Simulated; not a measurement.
## Relaxation: K4ZnAs2

input.yaml:

```yaml
crystal:
  lattice:
    - [5.780461, 0.0, 0.0]
    - [2.889828, 5.006722, 0.0]
    - [2.8901, 1.668907, 8.998233]
  atoms:
    - { symbol: K, position: [0.7912, 0.7912, 0.6264] }
    - { symbol: K, position: [0.2088, 0.2088, 0.3736] }
    - { symbol: K, position: [0.61521, 0.61521, 0.15437] }
    - { symbol: K, position: [0.38479, 0.38479, 0.84563] }
    - { symbol: Zn, position: [0.0, 0.0, 0.0] }
    - { symbol: As, position: [0.91465, 0.91465, 0.25605] }
    - { symbol: As, position: [0.08535, 0.08535, 0.74395] }
  symmetry: { tolerance: 0.0003 }
kpoints:
  mp_grid: { grid: [4, 4, 4], shift: [0, 0, 0] }
magnetization:
  spin_polarized: false
scf:
  occupations: { method: fermi_dirac }
  initial_density: { chi_scale: 0.0 }
hamiltonian:
  pseudopotentials: { kind: paw }
  xc: r2scan
  dispersion: d3bjatm
basis:
  ecutwfc: 500
output:
  forces: true
  stress: true
  eigenvalues: true
  write_density: true
  write_potential: true
  elf: true
  volumetric_format: npy
relax:
  max_steps: 40
  cell: {}
```

Launch command:

```bash
dft run input.yaml --threads 1 --pin off --max-ram 2560MiB --backend cpu --events-out ev --progress --plain --runs-dir out
```

Origin of the cell: a database entry, scaled a little.

The smearing width isn't typed, so it takes its default of 0.1 eV.

Output (shortened):

```
Warning: crystal.lattice misses the space group found at crystal.symmetry.tolerance 3.0e-4 in a digit that the deck types, which is why this is a warning: making the lattice exact moves one o […]
Pseudopotentials: kind: paw
Pseudopotential: K, paw, valence charge 9, recommended cutoff 500 eV (meta_gga), K.paw
Pseudopotential: Zn, paw, valence charge 12, recommended cutoff 500 eV (meta_gga), Zn.paw
Pseudopotential: As, paw, valence charge 15, recommended cutoff 500 eV (meta_gga), As.paw
Functional definition: r2SCAN
  exchange = r2scan_x(k0 = k0, k1 = k1, a1 = a1)
  correlation = r2scan_c
Crystal: 7 atoms, lattice volume = 260.419 Å³
Basis set: ecut = 500 eV, 6663 PW (Γ), exchange–correlation on 180×180×288 points (64 copies of the dense FFT grid, shifted against one another)
Bands: 47, of which v1, the nominal top of the filled ones, is band 39 counted from 1 (38 counted from 0)
[… 12 lines left out …]
Initial density: superposition of atomic densities (chi_scale 0, normalization cell)
Functional: x = r2scan, c = r2scan; τ floored in thin density (d = 2e-4 eV/Å³)
SCF iter   1: F=—  HF=-19231.723743 eV  Δρ=3.08e-2  dr2=8.43e0  dr2_τ=4.69e-2
SCF iter   2: F=—  HF=-19229.568890 eV  Δρ=1.29e-2  dr2=1.12e0  dr2_τ=2.20e-2  defer=23
SCF iter   3: F=—  HF=-19229.514412 eV  Δρ=9.00e-3  dr2=2.86e-1  dr2_τ=3.21e-3  defer=8
SCF iter   4: F=—  HF=-19229.497545 eV  Δρ=4.84e-3  dr2=5.92e-2  dr2_τ=8.61e-4  defer=7
SCF iter   5: F=—  HF=-19229.501645 eV  Δρ=1.58e-3  dr2=9.52e-3  dr2_τ=1.53e-4  defer=4
SCF iter   6: F=—  HF=-19229.503479 eV  Δρ=3.50e-4  dr2=5.37e-4  dr2_τ=9.30e-6  defer=4
SCF iter   7: F=—  HF=-19229.503845 eV  Δρ=9.18e-5  dr2=5.35e-5  dr2_τ=6.21e-7  defer=4
SCF iter   8: F=—  HF=-19229.503966 eV  Δρ=3.32e-5  dr2=6.16e-6  dr2_τ=8.73e-8  defer=4
SCF iter   9: F=—  HF=-19229.503966 eV  Δρ=1.52e-5  dr2=1.14e-6  dr2_τ=2.19e-8  defer=4
SCF iter  10: F=-19229.503966 eV  HF=-19229.503966 eV  Δρ=4.25e-6  dr2=7.25e-8  dr2_τ=1.37e-9
relax step   1: F+E_penalty+E_count = -19229.503966 eV  Δ(F+E_penalty+E_count) = +0.000e0 eV  max|allowed force component| = 1.405e-1 eV/Å  Δτ_max = 0.0000 Å  P = -0.794 GPa  Ω = 260.419 Å³ […]
relax step   2: F+E_penalty+E_count = -19229.524621 eV  Δ(F+E_penalty+E_count) = -2.066e-2 eV  max|allowed force component| = 4.680e-2 eV/Å  Δτ_max = 0.0101 Å  P = -0.417 GPa  Ω = 255.087 Å³ […]
relax step   3: F+E_penalty+E_count = -19229.533068 eV  Δ(F+E_penalty+E_count) = -8.447e-3 eV  max|allowed force component| = 2.768e-2 eV/Å  Δτ_max = 0.0249 Å  P = +0.035 GPa  Ω = 248.498 Å³ […]
relax step   4: F+E_penalty+E_count = -19229.533259 eV  Δ(F+E_penalty+E_count) = -1.911e-4 eV  max|allowed force component| = 1.714e-2 eV/Å  Δτ_max = 0.0064 Å  P = +0.014 GPa  Ω = 249.138 Å³ […]
relax step   5: F+E_penalty+E_count = -19229.533316 eV  Δ(F+E_penalty+E_count) = -5.695e-5 eV  max|allowed force component| = 2.230e-3 eV/Å  Δτ_max = 0.0060 Å  P = +0.001 GPa  Ω = 249.150 Å³ […]
relax step   6: F+E_penalty+E_count = -19229.532562 eV  Δ(F+E_penalty+E_count) = +7.538e-4 eV  max|allowed force component| = 2.229e-3 eV/Å  Δτ_max = 0.0000 Å  P = -0.001 GPa  Ω = 249.150 Å³  stress off target by 8.51e-3 GPa […]
SCF 6 converged in 6 iterations: F = -19229.532562 eV  dr2 = 4.94e-11
basis re-selected at this cell: Δ(F+E_penalty+E_count) = +7.538e-4 eV, ΔP = -0.002 GPa vs the last step (what re-selecting the basis moved, of the pressure what is left beyond the Pulay corre […]
SCF converged after 6 iterations
Free energy (F): -19229.532562 eV
Harris-Foulkes:  -19229.532562 eV  (|F-HF|=1.82e-11)
Internal energy: -19229.531843 eV  (E = F + TS)
E sigma→0 (E₀):  -19229.532202 eV
Entropy (-TS):   -0.000720 eV (-0.103 meV/atom)
Fermi energy:    4.598562 eV
--- Per-component energies (eV) ---
  E_band       = -1104.387427
  E_kinetic    = 1352.917553
  E_local      = -9737.927030  (includes V_loc(G=0)·N_el)
  E_nonlocal   = -676.442439
  E_hartree    = 4466.004795
  E_xc         = -808.572130
  E_vxc        = -968.485814  (∫ρ·V_xc dr)
  E_paw        = -8692.434836  (= ΣΔE_a)
  E_vpaw       = -63.313614  (= ΣTr[D̂ρ^β])
  E_aug_tail   = -0.000075  (compensation charges beyond the density's cutoff)
  E_vtau       = 56.854663  (kinetic-family band-sum trace: ∫τ·v_τ [+ j·A + Jᵃ·Aᵃ] dr)
  E_ewald      = -5128.528075
  E_disp       = -0.667431  (pairwise vdW)
  E_core_change = -3.882175  (= ΣΔE_core)
  E_smearing   = -0.000720  (= −TS)
  Σ components = -19229.532562   (vs F -19229.532562, Δ=0.00e0)
--- Forces (eV/Å), atoms counted from 1 ---
  atom   1  K      0.000000    -0.000000     0.002229
  atom   2  K     -0.000000     0.000000    -0.002229
  atom   3  K     -0.000000     0.000000    -0.000092
  atom   4  K      0.000000    -0.000000     0.000092
  atom   5  Zn    -0.000000     0.000000     0.000000
  atom   6  As    -0.000000     0.000000    -0.000073
  atom   7  As     0.000000    -0.000000     0.000073
  max |Σ_I F_I| component: 3.24e-17 eV/Å
--- Stress (GPa, compression-positive) ---
       -0.006447       0.000000       0.000000
        0.000000      -0.006447      -0.000000
        0.000000      -0.000000       0.008514
  P = ⅓ Tr σ = -0.0015 GPa (-0.015 kbar)
--- Relaxed structure (5 steps of the walk, 5 accepted, 1 SCFs on fresh bases) ---
  F+E_penalty+E_count = -19229.532562 eV   max|allowed force component| = 2.229e-3 eV/Å   (the final SCF, on the basis selected at the relaxed cell)
  cell:  # Å, volume = 249.1496 Å³
    - [5.687285, 0.000229, -1.158e-6]
    - [2.843445, 4.925448, -4.881e-7]
    - [2.843578, 1.641892, 8.894458]
  atoms:
    - { symbol: K, position: [0.791512, 0.791512, 0.625463] }
    - { symbol: K, position: [0.208488, 0.208488, 0.374537] }
    - { symbol: K, position: [0.616866, 0.616866, 0.149401] }
    - { symbol: K, position: [0.383134, 0.383134, 0.850599] }
    - { symbol: Zn, position: [0.0, 0.0, 0.0] }
    - { symbol: As, position: [0.914575, 0.914575, 0.256275] }
    - { symbol: As, position: [0.085425, 0.085425, 0.743725] }
```

Caveats: the relaxation held the start's symmetry, so the end may be a saddle point.

Time: 2.8 min on 1 thread of Arm Neoverse V2 (shared host), peak memory 1.2 GiB, from the program's own first density.
